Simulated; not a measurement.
# HfC (Fm-3m): a series of runs, part 2 of 3

Earlier steps stand in the parts before.

## (4) Single point, PBE+U, spin-orbit coupling, no magnetisation, 12.57 Å³/atom

The input, input.yaml:

```yaml
crystal:
  lattice:
    - [0.0, 2.325, 2.325]
    - [2.325, 0.0, 2.325]
    - [2.325, 2.325, 0.0]
  atoms:
    - { symbol: Hf, position: [0.5, 0.5, 0.5] }
    - { symbol: C, position: [0.0, 0.0, 0.0] }
hamiltonian:
  xc: pbe
  pseudopotentials: { kind: paw_fr }
  hubbard:
    sites: [{ species: Hf, l: d, u_eff: 6.0 }]
    projectors: all-electron-ortho-atomic
    double_counting: fll
magnetization:
  noncollinear: true
  spin_orbit: true
kpoints:
  mp_grid: { grid: [10, 10, 10] }
scf:
  occupations: { method: cold, width: 0.15 }
output:
  forces: true
  stress: true
  eigenvalues: true
```

Potentials or basis: built-in PAW.

Started as:

```
dft run input.yaml --threads 1 --pin off --max-ram 2560MiB --backend cpu --events-out ev --progress --plain --runs-dir out
```

What it wrote:

```text
Warning: RAYON_NUM_THREADS=1 ignored (pool sized by the plan → 1); use --threads N
Hf: projections on atomic orbitals take those of the free atom [Kr 4d10] 4f14 5s2 5p6 5d2 6s2, of charge +0.00 (hamiltonian.pseudopotentials.projection_atoms); the dataset's partial waves leave at most 1.3e-6 of an orbital's norm unspanned inside its sphere
C: projections on atomic orbitals take those of the free atom [He] 2s2 2p2, of charge +0.00 (hamiltonian.pseudopotentials.projection_atoms); the dataset's partial waves leave at most 1.6e-13 of an orbital's norm unspanned inside its sphere
Engine: dft, aarch64-unknown-linux-gnu
Pseudopotentials: kind: paw_fr
Pseudopotential: Hf, paw_fr, valence charge 26, recommended cutoff 420 eV (normal), Hf.paw#standard-fr
Pseudopotential: C, paw_fr, valence charge 4, recommended cutoff 420 eV (normal), C.paw#standard-fr
Functional definition: PBE
  parameter kappa = 0.804
  parameter beta = 0.06672455060314922
  exchange = pbe_x(kappa = kappa, mu = beta*pi^2/3)
  correlation = pbe_c(beta = beta)
non-collinear run that drives no moment, with spin-orbit: no starting moment large enough to seed its density (crystal.atoms[].spin), no starting occupations that ask for one, no magnetisation constraint and no magnetic field, so the semilocal B_xc is pinned to zero
Crystal: 2 atoms, lattice volume = 25.136 Å³
Basis set: ecut = 420 eV, 531 PW (Γ), exchange–correlation on 48×48×48 points (8 copies of the dense FFT grid, shifted against one another)
Bands: 38, of which v1, the nominal top of the filled ones, is band 30 counted from 1 (29 counted from 0)
Symmetry: 48 space group operations + 48 with time reversal
Magnetic group: BNS 225.117 (UNI 1619), of the structure as read, at distance tolerance 2.9e-5 Å
k-points: 47 of 1000
Projection manifold: j_resolved (fully-relativistic pseudo-atomic orbitals)
Non-local potential: Hf, projectors of the file, l = 0: 3, l = 1: 4, l = 2: 4, l = 3: 6
Non-local potential: C, projectors of the file, l = 0: 2, l = 1: 4, l = 2: 2
PAW form: soft (Blöchl's): semilocal exchange-correlation on the pseudo side does not see the compensation charge
PAW one-centre angular grid: Hf, 590 points (default); XC on 64 Gauss nodes
PAW one-centre angular grid: C, 110 points (default); XC on 64 Gauss nodes
Initial density: superposition of atomic densities (chi_scale 0.1, normalization cell, long waves kept (reshape's long-wave potential 0.00 eV rms))
Initial wavefunctions: pseudopotential atomic-orbital guess
Functional: x = pbe(κ = 0.804, μ = 0.2195149727645171), c = pbe(β = 0.06672455060314922)
SCF iter   1: F=—  HF=-15988.448791 eV  |F-HF|=—  |Δ(HF+E_count)|=         —  Δρ=1.38e-1  dr2=6.92e0  dr2_m=0.00e0 (ungated)  ethr=3.10e-3  |M|=0.00e0 ∫|m|=0.00e0 μB  |m|>n=0.0e0 m-floor=0.0e0 τ_xc=0.0e0  β_m=0.30  ⟨swp⟩=5.2  Hψ=7256  notcnv=0  defer=6
preconditioner: auto → none  [insulator: Δε(μ)=0.209 eV  Ē_g=18.964 eV  σ=0.150 eV  W_gap=0.78  n_scr=14 (ndim 8)  ℏωp=39.2 eV  f_vac=0.000  D(μ)=0.02/eV (n_scr^D=0)  ε∞_Penn≈5.3]
SCF iter   2: F=—  HF=-15986.784609 eV  |F-HF|=—  |Δ(HF+E_count)|=    1.66e0  S|Δr|=    0.00e0  Δρ=3.47e-2  dr2=1.34e-1  dr2_m=0.00e0 (ungated)  ethr=3.10e-3  |M|=0.00e0 ∫|m|=0.00e0 μB  |m|>n=0.0e0 m-floor=0.0e0 τ_xc=0.0e0  β_m=0.31  ⟨swp⟩=3.6  Hψ=3872  notcnv=0  defer=118
preconditioner: auto → Kerker (q_TF=auto, 2.810 Å⁻¹)  [metal: Δε(μ)=0.069 eV  Ē_g=19.623 eV  σ=0.150 eV  W_gap=0.34  n_scr=14 (ndim 8)  ℏωp=39.2 eV  f_vac=0.000  D(μ)=0.22/eV (n_scr^D=0)]
spin=Noncollinear: Kerker preconditioning applied to the charge; magnetization (m_x, m_y, m_z) channels mix plain (no charge-response kernel on spin).
SCF iter   3: F=—  HF=-15986.863734 eV  |F-HF|=—  |Δ(HF+E_count)|=   7.91e-2  S|Δr|=    0.00e0  Δρ=2.69e-2  dr2=7.04e-2  dr2_m=0.00e0 (ungated)  ethr=4.45e-4  |M|=0.00e0 ∫|m|=0.00e0 μB  |m|>n=0.0e0 m-floor=0.0e0 τ_xc=0.0e0  β_m=0.66  ⟨swp⟩=1.4  Hψ=2266  notcnv=0  defer=114
SCF iter   4: F=—  HF=-15986.981346 eV  |F-HF|=—  |Δ(HF+E_count)|=   1.18e-1  S|Δr|=    0.00e0  Δρ=1.01e-2  dr2=1.42e-2  dr2_m=0.00e0 (ungated)  ethr=2.35e-4  |M|=0.00e0 ∫|m|=0.00e0 μB  |m|>n=0.0e0 m-floor=0.0e0 τ_xc=0.0e0  β_m=0.56  ⟨swp⟩=2.3  Hψ=3376  notcnv=0  defer=116
SCF iter   5: F=—  HF=-15986.975708 eV  |F-HF|=—  |Δ(HF+E_count)|=   5.64e-3  S|Δr|=    0.00e0  Δρ=2.94e-3  dr2=1.46e-3  dr2_m=0.00e0 (ungated)  ethr=4.74e-5  |M|=0.00e0 ∫|m|=0.00e0 μB  |m|>n=0.0e0 m-floor=0.0e0 τ_xc=0.0e0  β_m=0.78  ⟨swp⟩=2.2  Hψ=3130  notcnv=0  defer=116
SCF iter   6: F=—  HF=-15986.976151 eV  |F-HF|=—  |Δ(HF+E_count)|=   4.43e-4  S|Δr|=    0.00e0  Δρ=9.12e-4  dr2=2.53e-4  dr2_m=0.00e0 (ungated)  ethr=4.88e-6  |M|=0.00e0 ∫|m|=0.00e0 μB  |m|>n=0.0e0 m-floor=0.0e0 τ_xc=0.0e0  β_m=0.89  ⟨swp⟩=2.3  Hψ=2834  notcnv=0  defer=116
SCF iter   7: F=—  HF=-15986.976125 eV  |F-HF|=—  |Δ(HF+E_count)|=   2.57e-5  S|Δr|=    0.00e0  Δρ=2.02e-4  dr2=1.02e-5  dr2_m=0.00e0 (ungated)  ethr=8.42e-7  |M|=0.00e0 ∫|m|=0.00e0 μB  |m|>n=0.0e0 m-floor=0.0e0 τ_xc=0.0e0  β_m=0.95  ⟨swp⟩=2.2  Hψ=2354  notcnv=0  defer=114
SCF iter   8: F=—  HF=-15986.976124 eV  |F-HF|=—  |Δ(HF+E_count)|=   8.91e-7  S|Δr|=    0.00e0  Δρ=2.70e-5  dr2=7.39e-8  dr2_m=0.00e0 (ungated)  ethr=3.33e-10  |M|=0.00e0 ∫|m|=0.00e0 μB  |m|>n=0.0e0 m-floor=0.0e0 τ_xc=0.0e0  β_m=0.93  ⟨swp⟩=10.8  Hψ=11628  notcnv=0
SCF iter   9: F=-15986.976124 eV  HF=-15986.976124 eV  |F-HF|=4.75e-10  |Δ(HF+E_count)|=   6.47e-9  S|Δr|=    0.00e0  Δρ=7.09e-6  dr2=6.10e-9  dr2_m=0.00e0 (ungated)  ethr=2.46e-10  |M|=0.00e0 ∫|m|=0.00e0 μB  |m|>n=0.0e0 m-floor=0.0e0 τ_xc=0.0e0  ⟨swp⟩=2.7  Hψ=6444  notcnv=0
SCF 1 converged in 9 iterations: F = -15986.976124 eV  dr2 = 6.10e-9
SCF converged after 9 iterations
Stability not checked: this state was not tested for a lower state beside it, because cold or Methfessel-Paxton smearing, or corrected tetrahedra, fill the levels in a way that the test cannot read (fill_not_monotonic; see scf.lower_state_search)
Magnetization: |M| = 0.0000 μB,  M = (+0.0000, +0.0000, +0.0000) μB
Absolute magnetization: 0.0000 μB (∫|m|)
  site 0: m = (+0.0000, +0.0000, +0.0000) μB, |m| = 0.0000 μB  (R = 0.96 Å)
  site 1: m = (+0.0000, +0.0000, +0.0000) μB, |m| = 0.0000 μB  (R = 0.96 Å)
Free energy (F): -15986.976124 eV
Harris-Foulkes:  -15986.976124 eV  (|F-HF|=4.75e-10)
Internal energy: -15986.976907 eV  (E = F + TS)
E sigma→0 (E₀):  -15986.976385 eV
Entropy (-TS):   0.000783 eV (0.392 meV/atom)
Fermi energy:    20.995602 eV
Step filling:    the computed levels leave a gap of 0.2084 eV = 1.4 smearing widths at the electron count; against every level under it full and every level over it empty, smearing changes F+E_penalty+E_count by +0.618 meV and its σ→0 estimate by +0.357 meV
--- Per-component energies (eV) ---
  E_band       = 108.760799
  E_kinetic    = 512.465243
  E_local      = -4980.193594  (includes V_loc(G=0)·N_el)
  E_nonlocal   = -1218.000880
  E_hartree    = 2351.110625
  E_xc         = -349.104047
  E_vxc        = -327.415570  (∫ρ·V_xc dr)
  E_hubbard    = 5.521798  (on-site DFT+U / exact-exchange correction)
  E_vhub       = 3.364226  (the Hubbard potential's part of the band-sum identity)
  E_paw        = -7045.335589  (= ΣΔE_a)
  E_vpaw       = 1416.316840  (= ΣTr[D̂ρ^β])
  E_aug_tail   = 0.000007  (compensation charges beyond the density's cutoff)
  E_ewald      = -5263.440471
  E_smearing   = 0.000783  (= −TS)
  E_closure    = 0.000000  (closes the sum)
  Σ components = -15986.976124   (vs F -15986.976124, Δ=0.00e0)
--- Hubbard shell moments (per corrected site; Tr N, ν in electrons; μ in μ_B) ---
  shell 0: Tr N=2.5598  μ_S=(-0.0000, -0.0000, +0.0000)  μ_L=(-0.0000, -0.0000, +0.0000)  μ=(-0.0000, -0.0000, +0.0000)  ν=0.0241 (axis n/a)
--- Forces (eV/Å), atoms counted from 1 ---
  atom   1  Hf    -0.00000000     0.00000000     0.00000000
  atom   2  C     -0.00000000     0.00000000     0.00000000
  max |Σ_I F_I| component: 8.54e-26 eV/Å
--- Stress (GPa, compression-positive) ---
       10.963374       0.000000      -0.000000
        0.000000      10.963374       0.000000
       -0.000000       0.000000      10.963374
  P = ⅓ Tr σ = 10.9634 GPa (109.634 kbar)
--- Band table (eV; the first three rows and the last of 47) ---
  k-point 0: bands = ["-41.3190", "-41.3190", "-15.4962", "-15.4962", "-7.6409", "-7.6409", "-7.6409", "-7.6409", "7.8278", "7.8278", "7.8306", "7.8306", "7.8306", "7.8306", "8.1530", "8.1530", "9.5352", "9.5352", "9.5561", "9.5561", "9.5874", "9.5874", "9.5874", "9.5874", "21.6390", "21.6390", "21.8273", "21.8273", "21.8273", "21.8273", "22.9867", "22.9867", "22.9867", "22.9867", "23.3994", "23.3994", "24.2940", "24.2940"]
  k-point 1: bands = ["-41.3142", "-41.3142", "-15.5104", "-15.5104", "-7.6990", "-7.6990", "-7.6483", "-7.6483", "7.8263", "7.8263", "7.8278", "7.8278", "7.8318", "7.8318", "8.4090", "8.4090", "9.5414", "9.5414", "9.5569", "9.5569", "9.5863", "9.5863", "9.5876", "9.5876", "20.6604", "20.6604", "20.8813", "20.8813", "20.8874", "20.8874", "23.3641", "23.3641", "23.4244", "23.4244", "23.7629", "23.7629", "25.3118", "25.3118"]
  k-point 2: bands = ["-41.2949", "-41.2949", "-15.5485", "-15.5485", "-7.8482", "-7.8482", "-7.6680", "-7.6680", "7.8229", "7.8229", "7.8278", "7.8278", "7.8351", "7.8351", "9.1018", "9.1018", "9.5556", "9.5556", "9.5729", "9.5729", "9.5837", "9.5837", "9.6092", "9.6092", "18.9078", "18.9078", "19.6366", "19.6366", "19.6963", "19.6963", "23.8931", "23.8931", "24.1845", "24.1845", "24.3319", "24.3319", "27.2552", "27.2552"]
  k-point 46: bands = ["-41.2633", "-41.2633", "-15.6838", "-15.6838", "-8.1324", "-8.1324", "-7.9797", "-7.9797", "7.8250", "7.8250", "7.8325", "7.8325", "7.8451", "7.8451", "9.5460", "9.5460", "9.5665", "9.5665", "9.5672", "9.5672", "9.5899", "9.5899", "11.2551", "11.2551", "17.8251", "17.8251", "18.0391", "18.0391", "18.6106", "18.6106", "23.9293", "23.9293", "26.0611", "26.0611", "27.4039", "27.4039", "28.2761", "28.2761"]
Occupation matrices written to <dir>
```

occupation_matrices:

```text
[... 34 lines left out ...]
      - [[-6.268043809681823e-20, 1.0587911840678754e-19], [-1.4568966692773966e-19, -0.003492207056247542], [-0.003492207056247543, 3.3881317890172014e-20], [2.668153783851046e-20, -2.710505431213761e-20], [-7.888609052210118e-31, 0.0], [-4.87890977618477e-19, -6.674619624363887e-19], [-2.6020852139652106e-18, -5.421010862427522e-20], [-5.963111948670274e-19, -6.945670167485263e-20], [-1.9651164376299768e-19, 0.007765446235387722], [0.19113912507495323, -3.6541705020791737e-53]]
```

Wall time 17 s (1 thread of Arm Neoverse V2, shared host); peak memory 0.53 GiB.

What came out:

| Item | Value |
| --- | --- |
| Free energy | -15986.9761 eV |
| Pressure | 11.0 GPa |
| Band gap on the k mesh | none (metal or under the smearing width) |

Caveat: U without spin polarisation on a metal has little footing; the U is typed as a test and isn't derived for this compound.

(Continued in part 3 of 3.)
